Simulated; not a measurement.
# Ca5Sb3: competing structures

All numbers below come from DFT PBE, scalar-relativistic, plane waves, PAW. All cells share a 420 eV cutoff and Γ-centred k meshes spaced at most 0.3 Å⁻¹ (0.19 for metals, 2π included).

All energies are static (0 K, no zero-point motion). Only the structures computed here compete, so a lower one can exist. The k mesh leaves about 4 meV/atom of noise in metals. Spin–orbit coupling is left out. No run is spin-polarised.

```
#   started from         space group  atoms  V (Å³/atom)  ΔE (meV/atom)  gap on mesh (eV)
1  database cell  P6_3/mcm (No. 193)     16         31.2              0              0.00
2  database cell       Pnma (No. 62)     32         31.5             11              0.00
```

The lowest structure: Space group P6_3/mcm (No. 193), hexagonal, a = 9.082 Å, c = 6.987 Å. Around Ca on Wyckoff site g (6 atoms of the primitive cell) lie 3 Sb at 3.11–3.25 Å; Ca on Wyckoff site d (4 atoms of the primitive cell) is coordinated by 6 Sb at 3.31 Å, 2 Ca at 3.49 Å and 6 Ca at 3.87 Å; Sb is coordinated by 7 Ca at 3.11–3.31 Å, 2 Ca at 3.71 Å and 2 Sb at 4.03 Å. Its energy against the elements is -0.99 eV/atom. Formation energies are uncorrected and refer to the lowest elemental structures computed at the same level.

Space group P6_3/mcm (No. 193). a = 9.082 Å, b = 9.082 Å, c = 6.987 Å, α = 90.00°, β = 90.00°, γ = 120.00°
| atom | site | symmetry | x | y | z |
| --- | --- | --- | --- | --- | --- |
| Ca | 6g | m2m | 0.2526 | 0.0000 | 0.2500 |
| Ca | 4d | 3.2 | 0.3333 | 0.6667 | 0.0000 |
| Sb | 6g | m2m | 0.6105 | 0.0000 | 0.2500 |

The second: Space group Pnma (No. 62), orthorhombic, a = 12.715 Å, b = 9.583 Å, c = 8.285 Å. Ca on Wyckoff site d (8 atoms of the primitive cell) has 4 Sb at 3.06–3.34 Å (next Ca at 3.62 Å); around Ca on Wyckoff site c (4 atoms of the primitive cell) lie 5 Sb at 3.18–3.38 Å (next Ca at 3.69 Å); Ca on Wyckoff site c (4 atoms of the primitive cell) has 1 Sb at 3.09 Å, 4 Sb at 3.34–3.43 Å and 2 Ca at 3.62 Å (next Ca at 4.03 Å); Ca on Wyckoff site c (4 atoms of the primitive cell) is coordinated by 5 Sb at 3.24–3.29 Å, 6 Ca at 3.65–3.75 Å and 2 Ca at 4.03–4.13 Å.

Timing: 6 of the runs behind this needed 4 s to 14 min of wall time each (median 16 s), on 1 to 4 threads of Arm Neoverse V1 or Intel Xeon 6975P-C (Granite Rapids), where recorded. Launch command of the longest: `dft run input.yaml --threads 4 --pin off --max-ram 10240MiB --backend cpu --events-out ev --progress --plain --runs-dir out`. Some hosts were shared, so the times are rough. The program was a development build.
